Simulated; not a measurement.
# HgF: pressure against volume

One table from this session's results is given with a row withheld; the runs are named, their logs left out.

Computed with an electronic-structure code (DFT PBEsol, scalar-relativistic, unless a step's input says otherwise).

## The system as given

The structure is tetragonal, space group I4/mmm (No. 139). The conventional cell has a = 3.660 Å, b = 3.660 Å, c = 10.900 Å, α = 90.00°, β = 90.00°, γ = 90.00°. Hg (site symmetry 4mm) is surrounded by 1 F at 2.31 Å and 1 Hg at 2.42 Å. F (site symmetry 4mm) is surrounded by 1 Hg at 2.31 Å.

As a file:

```
CELL_PARAMETERS angstrom
-1.83000 1.83000 5.45000
1.83000 -1.83000 5.45000
1.83000 1.83000 -5.45000
ATOMIC_POSITIONS crystal
Hg 0.11100 0.11100 0.00000
Hg 0.88900 0.88900 0.00000
F 0.32300 0.32300 0.00000
F 0.67700 0.67700 0.00000
```

Atoms are numbered in the order of the input: Hg1, Hg2, F3, F4.

Set-up of the first run:

input.yaml reads:

```yaml
crystal:
  lattice:
    - [-1.792642579, 1.792642579, 5.3387442925]
    - [1.792642579, -1.792642579, 5.3387442925]
    - [1.792642579, 1.792642579, -5.3387442925]
  atoms:
    - { symbol: Hg, position: [0.111, 0.111, 0.0] }
    - { symbol: Hg, position: [0.889, 0.889, 0.0] }
    - { symbol: F, position: [0.323, 0.323, 0.0] }
    - { symbol: F, position: [0.677, 0.677, 0.0] }
kpoints:
  mp_grid: { grid: [10, 10, 10] }
  band_path:
    path:
      - [0.0, 0.0, 0.0]
      - [0.0, 0.0, 0.5]
      - [0.25, 0.25, 0.25]
      - [0.0, 0.5, 0.0]
      - [0.0, 0.0, 0.0]
      - [0.5, 0.5, -0.5]
      - [0.2781870213, 0.7218129787, -0.2781870213]
      - [-0.2781870213, 0.2781870213, 0.2781870213]
      - [0.0, 0.0, 0.0]
    npoints: 5
scf:
  occupations: { method: fermi_dirac, width: 0.02 }
hamiltonian:
  xc: pbesol
  pseudopotentials: { kind: all_electron, lapw: { basis_error: 0.001 } }
output:
  forces: true
  stress: true
  eigenvalues: true
```

Launch:

```bash
$ dft run input.yaml --threads 1 --pin off --max-ram 4096MiB --backend cpu --events-out ev --progress --plain --runs-dir out
```

Steps of the session up to this table: Volume × 0.94, LAPW; Volume × 0.94, PAW; Volume × 0.94, crystal datasets; Volume × 0.98, LAPW; Volume × 0.98, PAW; Volume × 0.98, crystal datasets; Volume × 1.01, LAPW; Volume × 1.01, PAW; Volume × 1.01, crystal datasets; Volume × 1.04, LAPW; Volume × 1.04, PAW; Volume × 1.04, crystal datasets.

One of the session's tables, all rows but one given; the rest of the session is left out.

It belongs to the step «The equation of state». 

| method | volume (Å³/atom) | gap on the k mesh (eV) | largest force (eV/Å) |
| --- | --- | --- | --- |
| LAPW | 17.156 | 1.44 | 3.101 |
| LAPW | 17.886 | 1.35 | 2.691 |
| LAPW | 18.434 | 1.29 | 2.425 |
| LAPW | 18.982 | 1.23 | 2.190 |
| PAW | 17.156 | 1.44 | 3.092 |
| PAW | 17.886 | 1.35 | 2.683 |
| PAW | 18.434 | 1.29 | 2.418 |
| PAW | 18.982 | 1.23 | 2.183 |
| crystal datasets | 17.156 | 1.44 | 3.101 |
| crystal datasets | 17.886 | ? | ? |
| crystal datasets | 18.434 | 1.29 | 2.426 |
| crystal datasets | 18.982 | 1.23 | 2.190 |

Q: Estimate the row for crystal datasets, 17.886 from the others.

The run gave: gap on the k mesh (eV): 1.35; largest force (eV/Å): 2.692.

To keep in mind: Warnings in the runs' records: gradients without spin orbit, crystal datasets made.

Cost: 12 timed runs behind this (inputs of 4 atoms) needed 11 s to 3.9 min of wall time each (median 34 s), on one thread of Arm Neoverse V2. The hosts were shared with other jobs. The program was a development build.
